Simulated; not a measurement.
# SiOs (Pm-3m) in the unnamed code: convergence with ecutfock ratio

Aim: find how far ecutfock ratio must go before the results for SiOs settle, at HSE06. This setting moves, with any that are tied to it; all else stays.

All numbers are computed with the unnamed code; they aren't measurements. Logs are shortened: lines on timing, memory, paths and dates and some standing lists are left out, and cuts for length are marked.

### 1 The structure

The structure is cubic, space group Pm-3m (No. 221). Conventional cell: a = 2.938 Å, b = 2.938 Å, c = 2.938 Å, α = 90.00°, β = 90.00°, γ = 90.00°. Around Os (site symmetry m-3m) lie 8 Si at 2.54 Å. Si (site symmetry m-3m) has 8 Os at 2.54 Å as nearest neighbours.

The cell comes from a database or a generator and needn't be the stable form of this composition.

### 2 With ecutfock ratio 1

Input file input.yaml:

```yaml
crystal:
  lattice:
    - [2.937789, 0.0, 0.0]
    - [0.0, 2.937789, 0.0]
    - [0.0, 0.0, 2.937789]
  atoms:
    - { symbol: Os, position: [0.0, 0.0, 0.0] }
    - { symbol: Si, position: [0.5, 0.5, 0.5] }
hamiltonian:
  xc: hse06
  pseudopotentials: { kind: nc, accuracy: standard }
kpoints:
  mp_grid: { grid: [5, 5, 5] }
scf:
  occupations: { method: fermi_dirac, width: 0.05 }
  exx: { ecutfock_ratio: 1 }
output:
  forces: true
  stress: true
  eigenvalues: true
```

Potentials or basis: PseudoDojo standard (PBE files).

Launch:

```sh
$ dft run input.yaml --threads 2 --pin off --max-ram 5632MiB --backend cpu --events-out ev --progress --plain --runs-dir out
```

Log:

```text
Warning: output.stress: scf.convergence.dr2_threshold = 1e-7 eV (the SCF's general default) is looser than the 2e-10 eV advised for a printed stress (1e-10 eV for each atom of the cell: 2). What an SCF threshold leaves in a stress goes as its square root, and in the free energy as the threshold itself, and one threshold admits the most on a small cell: of the crystals measured, under no hybrid functional and no lock of the moments, on runs that ended without the residual-converged pass, on stresses that held no estimate of that error, the worst erred by over 100 MPa in a component at 1e-7 eV an atom and by under 5 at 1e-10. Set scf.convergence.dr2_threshold to 2e-10 eV or tighter. The threshold is an SCF's pass mark: one that does not reach it within its budget of iterations ends unconverged, or closes short of it on a stop that the run arms, and scf.convergence.dr2_threshold's page says what that costs each kind of run
Warning: output.stress: scf.exx.energy_threshold = 1e-6 eV is looser than the 2e-8 eV advised for a stress under a hybrid functional (1e-8 eV for each atom of the cell: 2). Every SCF of the exchange loop can meet its threshold on dr2 while the loop round them stops early: no threshold on dr2 bounds what that leaves in the stress. Set scf.exx.energy_threshold to 2e-8 eV or tighter. The threshold is the loop's pass mark: a loop that does not reach it within its budget of cycles ends unconverged, and scf.exx.energy_threshold's page has the law
settings of this run that can trade accuracy for cost: scf.exx.ecutfock_ratio: 1 (norm-conserving) | under the files' recommended ratio and basis.ecutrho_ratio (paw). Do not mix this run's numbers with those of runs without the same settings; the input reference describes each key
Warning: RAYON_NUM_THREADS=2 ignored (pool sized by the plan → 2); use --threads N
Engine: dft, aarch64-unknown-linux-gnu
Pseudopotentials: kind: nc
Pseudopotential: Os, nc, valence charge 16, recommended cutoff 1006.821291 eV (normal), Os.nc.paw (PseudoDojo's, or run here from an input of PseudoDojo's; its table is named by hamiltonian.pseudopotentials.accuracy)
Pseudopotential: Si, nc, valence charge 4, recommended cutoff 489.804952 eV (normal), Si.nc.paw (PseudoDojo's, or run here from an input of PseudoDojo's; its table is named by hamiltonian.pseudopotentials.accuracy)
Functional definition: HSE06
  parameter a = 0.25
  parameter omega = 0.11/bohr
  exchange = pbe_x - a*pbe_x_sr(omega) + a*exact_x_sr(omega)
  correlation = pbe_c
Crystal: 2 atoms, lattice volume = 25.355 Å³
Basis set: ecut = 1006.821291 eV, 1839 PW (Γ), exchange–correlation on 64×64×64 points (8 copies of the dense FFT grid, shifted against one another)
Bands: 14, of which v1, the nominal top of the filled ones, is band 10 counted from 1 (9 counted from 0)
Symmetry: 48 space group operations
Space group: Pm-3m (ITA 221), of the structure as read, at distance tolerance 2.9e-5 Å
k-points: 10 of 125
Non-local potential: Os, projectors of the file, l = 0: 2, l = 1: 2, l = 2: 2, l = 3: 2
Non-local potential: Si, projectors of the file, l = 0: 2, l = 1: 2, l = 2: 2
Initial density: superposition of atomic densities (chi_scale 0.1, normalization cell, long waves kept (reshape's long-wave potential 0.00 eV rms))
Initial wavefunctions: pseudopotential atomic-orbital guess
Functional: x = pbe(κ = 0.804, μ = 0.2195149727645171), c = pbe(β = 0.06672455060314922), warm-up for x = pbe(κ = 0.804, μ = 0.2195149727645171) + 0.25 (exact − pbe) at short range (hse, ω = 0.20786987370883472 Å⁻¹), c = pbe(β = 0.06672455060314922); HSE06 as pw.x's `hse` composes it (authors' and Libxc's form: `xc: wpbeh`)
SCF iter   1: F=—  HF=-2869.370508 eV  |F-HF|=—  |Δ(HF+E_count)|=         —  Δρ=5.11e-2  dr2=4.26e-1  ethr=1.00e-1  ⟨swp⟩=4.7  Hψ=411  notcnv=0
preconditioner: auto → none  [insulator: Δε(μ)=0.259 eV  Ē_g=9.498 eV  σ=0.050 eV  W_gap=0.76  n_scr=6 (ndim 8)  ℏωp=25.5 eV  f_vac=0.000  D(μ)=0.61/eV (n_scr^D=0)]
SCF iter   2: F=—  HF=-2869.289127 eV  |F-HF|=—  |Δ(HF+E_count)|=   8.14e-2  Δρ=2.24e-2  dr2=9.56e-2  ethr=2.13e-3  ⟨swp⟩=3.0  Hψ=363  notcnv=0
SCF iter   3: F=—  HF=-2869.275220 eV  |F-HF|=—  |Δ(HF+E_count)|=   1.39e-2  Δρ=1.32e-2  dr2=4.27e-2  ethr=4.78e-4  ⟨swp⟩=3.0  Hψ=374  notcnv=0
iter 4 solved again at ethr=2.51e-6 eV; its pass at ethr=2.13e-4 eV (dr2=5.03e-4 eV) is discarded
SCF iter   4: F=—  HF=-2869.265684 eV  |F-HF|=—  |Δ(HF+E_count)|=   9.54e-3  Δρ=2.58e-3  dr2=5.34e-4  ethr=2.51e-6  ⟨swp⟩=3.0  Hψ=582  notcnv=0
SCF iter   5: F=—  HF=-2869.265664 eV  |F-HF|=—  |Δ(HF+E_count)|=   1.94e-5  Δρ=2.16e-4  dr2=7.64e-6  ethr=2.51e-6  ⟨swp⟩=2.0  Hψ=241  notcnv=0
SCF iter   6: F=—  HF=-2869.265663 eV  |F-HF|=—  |Δ(HF+E_count)|=   1.28e-6  Δρ=6.11e-5  dr2=2.32e-7  ethr=3.82e-8  ⟨swp⟩=3.1  Hψ=305  notcnv=0
SCF iter   7: F=—  HF=-2869.265663 eV  |F-HF|=—  |Δ(HF+E_count)|=   7.92e-8  Δρ=1.04e-5  dr2=1.71e-8  ethr=1.16e-9  ⟨swp⟩=3.0  Hψ=329  notcnv=0
SCF iter   8: F=-2869.265663 eV  HF=-2869.265663 eV  |F-HF|=7.87e-11  |Δ(HF+E_count)|=   4.57e-9  Δρ=1.13e-6  dr2=1.26e-10  ethr=8.56e-11  ⟨swp⟩=3.0  Hψ=293  notcnv=0
SCF 1 converged in 8 iterations: F = -2869.265663 eV  dr2 = 1.26e-10
Initial density: handed on by an earlier stage of this run
Initial wavefunctions: those handed on with the density
Functional: x = pbe(κ = 0.804, μ = 0.2195149727645171) + 0.25 (exact − pbe) at short range (hse, ω = 0.20786987370883472 Å⁻¹), c = pbe(β = 0.06672455060314922); HSE06 as pw.x's `hse` composes it (authors' and Libxc's form: `xc: wpbeh`)
Exchange kernel: α = 0.2500, screened, ω = 0.2079 Å⁻¹, Wigner–Seitz truncation, v(0) = 1024.8844 eV·Å³, q-mesh 5×5×5, nearest image of the exchange supercell L = 14.69 Å, pair-density grid 18×18×18, exact exchange by density-matrix convolution
Frozen-core exchange: scaled_semilocal
iter 1 solved again at ethr=6.63e-4 eV; its pass at ethr=1.00e-1 eV (dr2=1.33e-1 eV) is discarded
SCF iter   1: F=—  HF=-2798.837071 eV  |F-HF|=—  |Δ(HF+E_count)|=         —  Δρ=2.61e-2  dr2=1.43e-1  ethr=6.63e-4  ⟨swp⟩=2.4  Hψ=566  notcnv=0
preconditioner: auto → none  [insulator: Δε(μ)=0.208 eV  Ē_g=10.846 eV  σ=0.050 eV  W_gap=0.77  n_scr=6 (ndim 8)  ℏωp=25.5 eV  f_vac=0.001  D(μ)=0.83/eV (n_scr^D=6)]
SCF iter   2: F=—  HF=-2798.789548 eV  |F-HF|=—  |Δ(HF+E_count)|=   4.75e-2  Δρ=1.13e-2  dr2=4.73e-2  ethr=6.51e-4  ⟨swp⟩=3.0  Hψ=385  notcnv=0
SCF iter   3: F=—  HF=-2798.779671 eV  |F-HF|=—  |Δ(HF+E_count)|=   9.88e-3  Δρ=4.65e-3  dr2=5.07e-3  ethr=1.71e-4  ⟨swp⟩=3.0  Hψ=320  notcnv=0
SCF iter   4: F=—  HF=-2798.792019 eV  |F-HF|=—  |Δ(HF+E_count)|=   1.23e-2  Δρ=4.12e-3  dr2=1.35e-3  ethr=1.36e-5  ⟨swp⟩=3.0  Hψ=284  notcnv=0
SCF iter   5: F=—  HF=-2798.791493 eV  |F-HF|=—  |Δ(HF+E_count)|=   5.27e-4  Δρ=1.36e-3  dr2=1.06e-3  ethr=5.79e-6  ⟨swp⟩=2.0  Hψ=244  notcnv=0
SCF iter   6: F=—  HF=-2798.793501 eV  |F-HF|=—  |Δ(HF+E_count)|=   2.01e-3  Δρ=2.24e-3  dr2=1.00e-3  ethr=4.87e-7  ⟨swp⟩=3.2  Hψ=327  notcnv=0
SCF iter   7: F=—  HF=-2798.794177 eV  |F-HF|=—  |Δ(HF+E_count)|=   6.76e-4  Δρ=1.14e-3  dr2=3.35e-4  ethr=4.87e-7  ⟨swp⟩=3.0  Hψ=278  notcnv=0
SCF iter   8: F=-2798.794534 eV  HF=-2798.794537 eV  |F-HF|=2.76e-6  |Δ(HF+E_count)|=   3.60e-4  Δρ=1.66e-4  dr2=7.22e-6  ethr=4.87e-7  ⟨swp⟩=3.1  Hψ=313  notcnv=0
SCF 2 stopped early in 8 iterations: F = -2798.794534 eV  dr2 = 7.22e-6
hybrid outer 1: dexx = +2.770e-2 eV, tail = 2.48e-5 eV
Exchange kernel: α = 0.2500, screened, ω = 0.2079 Å⁻¹, Wigner–Seitz truncation, v(0) = 1024.8844 eV·Å³, q-mesh 5×5×5, nearest image of the exchange supercell L = 14.69 Å, pair-density grid 18×18×18, exact exchange by density-matrix convolution
Frozen-core exchange: scaled_semilocal
SCF iter   1: F=—  HF=-2798.794705 eV  |F-HF|=—  |Δ(HF+E_count)|=         —  Δρ=9.79e-5  dr2=2.37e-6  ethr=6.20e-7  ⟨swp⟩=4.8  Hψ=366  notcnv=0
preconditioner: auto → none  [insulator: Δε(μ)=1.370 eV  Ē_g=10.864 eV  σ=0.050 eV  W_gap=0.54  n_scr=6 (ndim 8)  ℏωp=25.5 eV  f_vac=0.001  D(μ)=1.46/eV (n_scr^D=18)]
SCF iter   2: F=—  HF=-2798.794707 eV  |F-HF|=—  |Δ(HF+E_count)|=   1.14e-6  Δρ=7.64e-5  dr2=1.02e-6  ethr=9.82e-9  ⟨swp⟩=3.0  Hψ=321  notcnv=0
SCF iter   3: F=—  HF=-2798.794707 eV  |F-HF|=—  |Δ(HF+E_count)|=   1.54e-7  Δρ=5.06e-5  dr2=1.69e-7  ethr=4.13e-9  ⟨swp⟩=2.1  Hψ=246  notcnv=0
SCF iter   4: F=—  HF=-2798.794707 eV  |F-HF|=—  |Δ(HF+E_count)|=   1.46e-8  Δρ=1.14e-5  dr2=3.16e-8  ethr=6.53e-10  ⟨swp⟩=3.3  Hψ=325  notcnv=0
SCF iter   5: F=-2798.794707 eV  HF=-2798.794707 eV  |F-HF|=1.02e-9  |Δ(HF+E_count)|=   1.00e-8  Δρ=1.79e-6  dr2=1.17e-9  ethr=1.52e-10  ⟨swp⟩=3.1  Hψ=316  notcnv=0
SCF 3 converged in 5 iterations: F = -2798.794707 eV  dr2 = 1.17e-9
  Residual-converged pass: ⟨swp⟩=3.0  Hψ=312  notcnv=0  max |occ|·‖R‖ = 2.3e-6 eV (tolerance 2.4e-6 eV)  dr2=1.21e-9  max |Δocc| = 4.1e-13
hybrid outer 2: dexx = +3.096e-6 eV, tail = 6.86e-9 eV, Δε = 5.92e-3 eV (about 1.38e-4 eV left of the loop's levels)
hybrid SCF converged: 2 outer / 13 inner (+8 warm-up), last move |dexx| = 3.10e-6 eV, tail = 6.86e-9 eV
Stability not checked: this state was not tested for a lower state beside it, because the functional holds exact exchange (a hybrid, or Hartree-Fock), whose exchange loop this test does not read (fock_operator; see scf.lower_state_search)
Free energy (F): -2798.794707 eV
Frozen-core exchange: scaled_semilocal
Harris-Foulkes:  -2798.794707 eV  (|F-HF|=1.02e-9)
Internal energy: -2798.784177 eV  (E = F + TS)
E sigma→0 (E₀):  -2798.789442 eV
Entropy (-TS):   -0.010530 eV (-5.265 meV/atom)
Fermi energy:    20.455735 eV
--- Per-component energies (eV) ---
  E_band       = -118.824902
  E_kinetic    = 806.047370
  E_local      = -1548.740480  (includes V_loc(G=0)·N_el)
  E_nonlocal   = 161.997421
  E_hartree    = 460.970217
  E_xc         = -477.621549
  E_vxc        = -343.051334  (∫ρ·V_xc dr)
  E_exx        = -58.508384  (= α·E_x^exact, valence–valence)
  E_ewald      = -2142.928773
  E_smearing   = -0.010530  (= −TS)
  E_closure    = 0.000001  (closes the sum)
  Σ components = -2798.794707   (vs F -2798.794707, Δ=0.00e0)
--- Forces (eV/Å), atoms counted from 1 ---
  atom   1  Os    -0.00000000     0.00000000     0.00000000
  atom   2  Si     0.00000000     0.00000000     0.00000000
  max |Σ_I F_I| component: 7.64e-31 eV/Å
--- Stress (GPa, compression-positive) ---
       -0.706767       0.000000       0.000000
       -0.000000      -0.706767       0.000000
        0.000000       0.000000      -0.706767
  P = ⅓ Tr σ = -0.7068 GPa (-7.068 kbar)
--- Band table (eV; the first three rows and the last of 10) ---
  k-point 0: bands = ["-68.8303", "-27.0928", "-27.0928", "-27.0928", "5.1190", "14.5681", "14.5681", "19.9263", "19.9263", "19.9263", "23.4210", "23.4210", "23.4210", "31.4841"]
  k-point 1: bands = ["-68.8255", "-27.2146", "-27.0839", "-27.0839", "6.0332", "14.3661", "14.9205", "18.2872", "18.2872", "20.0787", "21.8180", "25.6338", "25.6338", "29.5212"]
  k-point 2: bands = ["-68.8176", "-27.4077", "-27.0691", "-27.0691", "8.5056", "11.8769", "15.6043", "16.7939", "16.7939", "20.3445", "22.7258", "26.8224", "29.0480", "29.0480"]
  k-point 9: bands = ["-68.7920", "-27.3509", "-27.3493", "-27.3493", "11.2856", "12.6501", "12.6501", "19.0375", "20.1691", "20.4480", "20.4480", "25.3920", "25.3920", "29.4177"]
settings of this run that can trade accuracy for cost: scf.exx.ecutfock_ratio: 1 (norm-conserving) | under the files' recommended ratio and basis.ecutrho_ratio (paw). Do not mix this run's numbers with those of runs without the same settings; the input reference describes each key
```

Wall time 8.4 s (2 threads of Arm Neoverse V1, shared host); peak memory 0.62 GiB.

Results:

| Quantity | Value |
| --- | --- |
| Free energy | -2798.7947 eV |
| Pressure | -0.7 GPa |
| Band gap on the k mesh | none (metal or under the smearing width) |

### 3 With ecutfock ratio 2

Changes to input.yaml since step 2:

```diff
@@ -15,3 +15,3 @@
   occupations: { method: fermi_dirac, width: 0.05 }
-  exx: { ecutfock_ratio: 1 }
+  exx: { ecutfock_ratio: 2 }
 output:
```

Potentials or basis: PseudoDojo standard (PBE files).

Launch:

```sh
$ dft run input.yaml --threads 2 --pin off --max-ram 5632MiB --backend cpu --events-out ev --progress --plain --runs-dir out
```

Wall time 12 s (2 threads of Arm Neoverse V1, shared host); peak memory 0.68 GiB.

What came out:

```
Free energy            : -2798.7947 eV
Pressure               : -0.7 GPa
Band gap on the k mesh : none (metal or under the smearing width)
```

### 4 With ecutfock ratio 3

Changes to input.yaml since step 3:

```diff
@@ -15,3 +15,3 @@
   occupations: { method: fermi_dirac, width: 0.05 }
-  exx: { ecutfock_ratio: 2 }
+  exx: { ecutfock_ratio: 3 }
 output:
```

Launch:

```sh
$ dft run input.yaml --threads 2 --pin off --max-ram 5632MiB --backend cpu --events-out ev --progress --plain --runs-dir out
```

Wall time 13 s (2 threads of Arm Neoverse V1, shared host); peak memory 0.75 GiB.

Results (log left out):

| Property | Result |
| --- | --- |
| Free energy | -2798.7947 eV |
| Pressure | -0.7 GPa |
| Band gap on the k mesh | none (metal or under the smearing width) |

### 5 With ecutfock ratio 4

Changes to input.yaml since step 4:

```diff
@@ -15,3 +15,3 @@
   occupations: { method: fermi_dirac, width: 0.05 }
-  exx: { ecutfock_ratio: 3 }
+  exx: { ecutfock_ratio: 4 }
 output:
```

Launch:

```sh
$ dft run input.yaml --threads 2 --pin off --max-ram 5632MiB --backend cpu --events-out ev --progress --plain --runs-dir out
```

Run time: 13 s. Hardware: 2 threads of Arm Neoverse V1, shared host; peak memory 0.77 GiB.

It converged, with:

| Item | Value |
| --- | --- |
| Free energy | -2798.7947 eV |
| Pressure | -0.7 GPa |
| Band gap on the k mesh | none (metal or under the smearing width) |

### 6 The series at a glance

```tsv
ecutfock ratio	energy less the tightest run, at zero smearing (meV/atom)	SCF cycles	CPU time (s)	peak memory (GiB)
1	-0.01	21	16	0.62
2	0.00	21	23	0.68
3	0.00	21	25	0.75
4	0.00	21	25	0.77
```

Against the tightest run, the energy stays within 1 meV/atom from 1 on. The tightest run that finished is the yardstick and may itself not be fully converged.

Caveats: all runs use coarse meshes; the potentials were made for another functional, which shifts forces and pressure; the thresholds are loose for stress.
